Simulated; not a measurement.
## Band structure of YMg

```
Y Mg
1.0
     3.80858    0.00000    0.00000
     0.00000    3.80858    0.00000
     0.00000    0.00000    3.80858
Y Mg
1 1
Direct
  0.00000 0.00000 0.00000
  0.50000 0.50000 0.50000
```

Atoms are numbered in the order listed.

The cell is the one relaxed in the Materials Project (mp-615), not relaxed further here; entries there can be hypothetical.

Spin polarisation is left out, and whether a magnetic state lies lower isn't shown here.

Computed with an electronic-structure code, DFT, r2SCAN, all-electron LAPW, scalar-relativistic.

Sampling and basis: a Γ-centred 9×9×9 k mesh, Fermi–Dirac smearing of 0.08 eV, basis error target 0.25 meV/atom, no spin polarisation.

Points in fractions of the reciprocal vectors of this cell: Γ (0, 0, 0), X (0, 0.5, 0), M (0.5, 0.5, 0), R (0.5, 0.5, 0.5). The path joins them by straight lines in the order Γ–X–M–Γ–R–X–R–M; legs that retrace an earlier one aren't tabulated. Energies are in eV from the Fermi level.

Task: Metal or insulator at this level of theory?

Result: No gap opens: metallic or semimetallic.

Task: Tabulate bands 13 to 18, counted from the lowest band of the run, along the path.

Result: 
| k (1/Å) | point | band 13 | band 14 | band 15 | band 16 | band 17 | band 18 |
| --- | --- | --- | --- | --- | --- | --- | --- |
| 0.00 | Γ | -23.69 | -5.92 | -0.18 | -0.18 | 3.79 | 3.79 |
| 0.12 |  | -23.69 | -5.86 | -0.19 | -0.14 | 3.52 | 3.52 |
| 0.24 |  | -23.69 | -5.66 | -0.28 | -0.05 | 3.05 | 3.05 |
| 0.35 |  | -23.69 | -5.33 | -0.53 | 0.10 | 2.60 | 2.60 |
| 0.47 |  | -23.68 | -4.89 | -0.99 | 0.28 | 2.22 | 2.22 |
| 0.59 |  | -23.68 | -4.36 | -1.62 | 0.47 | 1.94 | 1.94 |
| 0.71 |  | -23.68 | -3.74 | -2.33 | 0.61 | 1.77 | 1.77 |
| 0.82 | X | -23.68 | -3.11 | -2.99 | 0.66 | 1.71 | 1.71 |
| 0.94 |  | -23.68 | -3.04 | -2.97 | 0.69 | 1.57 | 1.73 |
| 1.06 |  | -23.67 | -2.93 | -2.82 | 0.78 | 1.22 | 1.81 |
| 1.18 |  | -23.67 | -2.86 | -2.47 | 0.80 | 0.86 | 1.92 |
| 1.30 |  | -23.67 | -2.77 | -2.01 | 0.40 | 0.85 | 2.05 |
| 1.41 |  | -23.66 | -2.69 | -1.47 | 0.08 | 0.66 | 2.18 |
| 1.53 |  | -23.66 | -2.63 | -0.88 | -0.12 | 0.26 | 2.28 |
| 1.65 | M | -23.66 | -2.61 | -0.36 | -0.20 | -0.20 | 2.31 |
| 1.82 |  | -23.66 | -2.69 | -1.00 | -0.19 | 0.51 | 2.30 |
| 1.98 |  | -23.67 | -3.18 | -1.13 | -0.19 | 1.07 | 2.30 |
| 2.15 |  | -23.67 | -3.99 | -0.72 | -0.19 | 1.36 | 2.36 |
| 2.32 |  | -23.68 | -4.77 | -0.24 | -0.19 | 1.64 | 2.56 |
| 2.48 |  | -23.69 | -5.39 | -0.18 | -0.08 | 2.32 | 2.91 |
| 2.65 |  | -23.69 | -5.79 | -0.18 | -0.14 | 3.25 | 3.41 |
| 2.82 | Γ | -23.69 | -5.92 | -0.18 | -0.18 | 3.79 | 3.79 |
| 3.02 |  | -23.70 | -5.72 | -0.15 | -0.15 | 3.04 | 3.43 |
| 3.22 |  | -23.72 | -5.14 | -0.08 | -0.08 | 2.01 | 2.72 |
| 3.43 |  | -23.75 | -4.26 | -0.06 | -0.06 | 1.27 | 2.08 |
| 3.63 |  | -23.78 | -3.23 | -0.33 | -0.33 | 1.07 | 1.94 |
| 3.84 |  | -23.81 | -2.29 | -0.79 | -0.79 | 1.58 | 2.34 |
| 4.04 |  | -23.82 | -1.59 | -1.15 | -1.15 | 2.61 | 2.92 |
| 4.25 | R | -23.83 | -1.28 | -1.28 | -1.28 | 2.25 | 3.39 |
| 4.41 |  | -23.82 | -1.49 | -1.20 | -1.19 | 2.63 | 2.82 |
| 4.58 |  | -23.80 | -1.91 | -1.08 | -0.92 | 1.94 | 2.35 |
| 4.74 |  | -23.77 | -2.32 | -1.29 | -0.48 | 1.65 | 1.75 |
| 4.91 |  | -23.74 | -2.64 | -1.90 | 0.11 | 1.27 | 2.16 |
| 5.08 |  | -23.71 | -2.85 | -2.53 | 0.78 | 0.93 | 1.98 |
| 5.24 |  | -23.68 | -2.96 | -2.96 | 0.73 | 1.42 | 1.78 |
| 5.41 | X | -23.68 | -3.11 | -2.99 | 0.66 | 1.71 | 1.71 |
| 6.58 | R | -23.83 | -1.28 | -1.28 | -1.28 | 2.25 | 3.39 |
| 6.70 |  | -23.82 | -1.39 | -1.24 | -1.24 | 2.45 | 2.94 |
| 6.81 |  | -23.80 | -1.64 | -1.11 | -1.11 | 2.11 | 2.99 |
| 6.93 |  | -23.76 | -1.94 | -0.93 | -0.93 | 1.29 | 3.01 |
| 7.05 |  | -23.73 | -2.22 | -0.69 | -0.69 | 0.59 | 2.78 |
| 7.17 |  | -23.69 | -2.43 | -0.46 | -0.46 | 0.07 | 2.55 |
| 7.29 |  | -23.67 | -2.56 | -0.27 | -0.27 | -0.25 | 2.38 |
| 7.40 | M | -23.66 | -2.61 | -0.36 | -0.20 | -0.20 | 2.31 |

Time and hardware: the run behind this (2 atoms in its input) took 14 s on one thread of Arm Neoverse V2. Command: `dft run input.yaml --threads 1 --pin off --max-ram 2048MiB --backend cpu --events-out ev --progress --plain --runs-dir out`. The host was shared, so the time is rough. The program was a development build.
